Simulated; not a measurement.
KNi2S2:

```
Ni K S
1.0
    -1.89550    1.89550    6.41450
     1.89550   -1.89550    6.41450
     1.89550    1.89550   -6.41450
Ni K S
2 1 2
Direct
  0.25000 0.75000 0.50000
  0.75000 0.25000 0.50000
  0.00000 0.00000 0.00000
  0.64000 0.64000 0.00000
  0.36000 0.36000 0.00000
```

- Program: an electronic-structure code
- Task: relaxation of cell and atoms
- Functional: PBEsol
- Potentials or basis: built-in PAW
- Cutoff: 420 eV (not typed: the program's choice for these potentials)
- k mesh: 10 × 10 × 10
- Occupations: fermi-dirac, width 0.05 eV
- Spin: collinear spin, ferromagnetic start
- Starting moments: [1.0, 1.0, 0.0, 0.0, 0.0] μB

At the start: volume 18.44 Å³/atom.

**Question.** How do energy, volume and symmetry change on relaxing?

**Answer.** It ends after 8 steps and the volume is 17.18 Å³/atom (-6.8 %); space group I4/mmm (No. 139, to 0.05 Å); moment 0.00 μB per cell.

Step by step:
```tsv
step	energy change (eV)	largest force (eV/Å)	volume (Å³)
1	0.0000	1.5630	92.19
2	-0.2572	0.9109	90.16
3	-0.3780	0.0248	85.99
4	-0.4051	0.1147	86.03
5	-0.4239	0.1139	85.51
6	-0.4255	0.0037	85.95
7	-0.4255	0.0005	85.88
8	-0.4246	0.0003	85.88
```

Final structure:
```cif
data_structure
_symmetry_space_group_name_H-M 'P 1'
_symmetry_Int_Tables_number 1
_cell_length_a 6.6864
_cell_length_b 6.6864
_cell_length_c 6.6864
_cell_angle_alpha 147.523
_cell_angle_beta 147.523
_cell_angle_gamma 46.591
_cell_volume 85.88
loop_
_atom_site_label
_atom_site_type_symbol
_atom_site_fract_x
_atom_site_fract_y
_atom_site_fract_z
_atom_site_occupancy
Ni1 Ni 0.25000 0.75000 0.50000 1
Ni2 Ni 0.75000 0.25000 0.50000 1
K1 K 0.00000 0.00000 0.00000 1
S1 S 0.65184 0.65184 0.00000 1
S2 S 0.34816 0.34816 0.00000 1
```

Caveat: the plane-wave basis is chosen anew once the cell has moved, so the energies of steps on either side of that aren't comparable; the PAW data sets come from PBE, with cores solved anew for the run's functional, which leaves a small shift of forces and pressure; the starting moments weren't kept.

Time and hardware: the PBEsol cell relaxation behind this (5 atoms in its input) took 2.3 min of wall time on 2 threads of Intel Xeon Platinum 8488C (Sapphire Rapids), with a peak memory of 0.79 GiB. Launch command: `dft run input.yaml --threads 2 --pin off --max-ram 5632MiB --backend cpu --events-out ev --progress --plain --runs-dir out`. The host was shared with other jobs. The program was a development build.
